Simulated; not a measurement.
Level of theory: DFT PBE, scalar-relativistic, plane waves, PAW.

Levels along Γ–Y–C0 | Σ0–Γ–Z–A0 | E0–T–Y | Γ–S–R–Z–T, in eV from the Fermi level, sorted by energy at each point. Points in fractions of the primitive reciprocal vectors: Γ (0.000 0.000 0.000), Y (-0.500 0.500 0.000), C0 (-0.276 0.724 0.000), Σ0 (0.276 0.276 0.000), Z (0.000 0.000 0.500), A0 (0.276 0.276 0.500), E0 (-0.276 0.724 0.500), T (-0.500 0.500 0.500), S (0.000 0.500 0.000), R (0.000 0.500 0.500).
```tsv
point	k (1/Å, with 2π)	band 15	band 16	band 17	band 18	band 19	band 20	band 21
Γ	0.000	-1.60	-0.72	-0.54	-0.47	0.37	0.56	0.83
-	0.074	-1.61	-0.72	-0.54	-0.48	0.36	0.58	0.85
-	0.148	-1.63	-0.72	-0.54	-0.54	0.34	0.66	0.90
-	0.222	-1.61	-0.72	-0.69	-0.54	0.31	0.78	0.96
-	0.295	-1.54	-0.93	-0.71	-0.54	0.28	0.92	1.04
-	0.369	-1.51	-1.18	-0.71	-0.54	0.26	1.06	1.12
-	0.443	-1.72	-1.26	-0.70	-0.54	0.24	1.15	1.17
Y	0.517	-1.74	-1.25	-0.70	-0.54	0.24	1.16	1.19
-	0.619	-1.57	-1.24	-0.72	-0.57	0.22	0.93	1.12
-	0.722	-1.54	-1.21	-0.78	-0.55	0.17	0.77	0.94
-	0.824	-1.77	-1.18	-0.87	-0.39	0.10	0.70	0.74
-	0.926	-1.85	-1.15	-0.97	-0.12	0.02	0.61	0.71
-	1.028	-1.80	-1.12	-1.06	-0.06	0.21	0.64	0.77
-	1.130	-1.73	-1.12	-1.09	-0.17	0.57	0.81	0.87
C0	1.232	-1.54	-1.14	-1.04	-0.33	0.92	0.98	1.09
Σ0	1.232	-1.54	-1.14	-1.04	-0.33	0.92	0.98	1.09
-	1.358	-1.35	-1.10	-0.96	-0.58	1.12	1.21	1.45
-	1.484	-1.28	-0.99	-0.85	-0.85	1.18	1.22	1.24
-	1.611	-1.36	-1.05	-0.80	-0.72	0.88	1.23	1.26
-	1.737	-1.54	-1.07	-0.58	-0.55	0.64	0.92	1.20
-	1.863	-1.70	-0.94	-0.49	-0.24	0.47	0.55	1.05
-	1.989	-1.76	-0.79	-0.50	-0.08	0.10	0.66	0.80
Γ	2.115	-1.60	-0.72	-0.54	-0.47	0.37	0.56	0.83
-	2.227	-1.58	-0.73	-0.59	-0.30	0.19	0.49	0.92
-	2.339	-1.51	-0.76	-0.68	0.04	0.05	0.36	0.76
-	2.451	-1.39	-0.99	-0.52	0.00	0.28	0.39	0.55
-	2.563	-1.24	-1.21	-0.27	0.01	0.32	0.36	0.64
-	2.675	-1.38	-1.07	0.04	0.04	0.08	0.59	0.82
-	2.787	-1.49	-0.90	-0.12	0.07	0.37	0.90	0.94
Z	2.899	-1.52	-0.81	-0.21	0.07	0.55	1.02	1.11
-	3.025	-1.69	-1.14	-0.66	-0.01	0.85	1.10	1.20
-	3.151	-2.09	-1.86	-1.39	-0.20	1.00	1.14	1.35
-	3.277	-2.55	-2.18	-2.15	-0.41	0.89	1.06	1.42
-	3.403	-2.81	-2.61	-1.91	-0.63	0.54	1.13	1.35
-	3.529	-2.74	-2.45	-1.63	-0.83	0.12	1.19	1.27
-	3.655	-2.55	-2.45	-1.36	-0.89	-0.33	1.20	1.23
A0	3.781	-2.68	-2.05	-1.16	-0.76	-0.74	1.16	1.23
E0	3.781	-2.68	-2.05	-1.16	-0.76	-0.74	1.16	1.23
-	3.883	-2.12	-1.69	-1.07	-1.07	-0.54	1.15	1.21
-	3.986	-1.51	-1.51	-1.15	-1.04	-0.29	1.15	1.20
-	4.088	-1.69	-1.04	-0.87	-0.83	-0.01	1.15	1.16
-	4.190	-1.88	-1.02	-0.48	-0.22	0.30	1.11	1.19
-	4.292	-2.02	-0.95	-0.19	0.36	0.62	1.09	1.26
-	4.394	-2.04	-0.87	0.00	0.70	0.87	1.17	1.44
T	4.496	-1.94	-0.83	0.07	0.77	0.93	1.32	1.44
-	4.608	-1.92	-0.86	0.10	0.62	0.84	1.24	1.30
-	4.720	-1.85	-0.94	0.18	0.19	0.60	1.26	1.27
-	4.832	-1.77	-1.00	-0.30	0.28	0.34	1.20	1.40
-	4.944	-1.68	-0.99	-0.74	-0.04	0.52	1.11	1.15
-	5.056	-1.47	-1.14	-0.86	-0.35	0.73	0.74	1.14
-	5.168	-1.53	-1.31	-0.66	-0.59	0.40	0.97	1.18
Y	5.280	-1.74	-1.25	-0.70	-0.54	0.24	1.16	1.19
Γ	5.280	-1.60	-0.72	-0.54	-0.47	0.37	0.56	0.83
-	5.400	-1.74	-0.78	-0.51	-0.15	0.14	0.69	0.77
-	5.520	-1.71	-0.90	-0.51	-0.16	0.24	0.68	0.97
-	5.640	-1.56	-1.03	-0.63	-0.40	0.42	0.94	1.07
-	5.760	-1.39	-1.12	-0.81	-0.53	0.59	1.09	1.18
-	5.880	-1.38	-1.18	-0.96	-0.50	0.79	1.01	1.28
-	6.000	-1.62	-1.23	-0.97	-0.36	0.88	1.03	1.24
S	6.120	-1.63	-1.26	-0.96	-0.29	0.81	1.15	1.29
-	6.232	-1.68	-1.34	-1.06	-0.27	0.50	1.27	1.36
-	6.344	-1.69	-1.62	-1.28	-0.22	0.01	1.31	1.47
-	6.456	-2.01	-1.65	-1.48	-0.45	-0.16	1.26	1.49
-	6.568	-2.19	-1.59	-1.57	-0.89	-0.16	1.17	1.49
-	6.679	-2.29	-1.54	-1.47	-1.28	-0.25	1.12	1.36
-	6.792	-2.39	-1.62	-1.48	-1.26	-0.43	1.15	1.26
R	6.904	-2.43	-1.75	-1.48	-1.12	-0.56	1.24	1.28
-	7.023	-2.54	-1.91	-1.69	-0.66	-0.56	1.22	1.29
-	7.143	-2.71	-2.38	-1.67	-0.54	-0.08	1.18	1.34
-	7.263	-2.57	-2.53	-1.79	-0.46	0.45	1.12	1.41
-	7.383	-2.17	-2.13	-1.82	-0.32	0.86	1.05	1.42
-	7.503	-2.08	-1.60	-1.24	-0.15	0.99	1.14	1.35
-	7.623	-1.67	-1.06	-0.60	0.01	0.82	1.09	1.20
Z	7.743	-1.52	-0.81	-0.21	0.07	0.55	1.02	1.11
-	7.817	-1.56	-0.76	-0.31	0.20	0.55	1.03	1.18
-	7.891	-1.65	-0.62	-0.46	0.42	0.58	1.05	1.24
-	7.965	-1.74	-0.59	-0.44	0.66	0.68	1.08	1.17
-	8.039	-1.82	-0.69	-0.25	0.76	0.97	1.07	1.14
-	8.113	-1.89	-0.77	-0.09	0.86	0.94	1.22	1.26
-	8.186	-1.93	-0.82	0.03	0.82	0.91	1.29	1.45
T	8.260	-1.94	-0.83	0.07	0.77	0.93	1.32	1.44
```

The cell has space group Cmmm, 6 atoms and 36 electrons in the valence of the PAW potentials, and holds 2 elements, among them Al; it is relaxed at this level.

Cutoff 420 eV, k mesh 10×10×10. No spin polarisation.

**Question.** Which material gives these bands?

**Answer.** TiAl2, conventional cell a = 3.933 Å, b = 12.150 Å, c = 4.008 Å, α = 90.00°, β = 90.00°, γ = 90.00°. Other compounds weren't ruled out.

It was relaxed from a cell as deposited in COD.

Wall time of the runs with 6 atoms in the input, where recorded: PBE cell relaxation, 2 min; PBE single point, 2.4 min. They ran on one thread of Arm Neoverse V1. Launch command: `dft run input.yaml --threads 1 --pin off --max-ram 2560MiB --backend cpu --events-out ev --progress --plain --runs-dir out`. Each time covers all that its run computed. The hosts were shared, and the program was a development build.
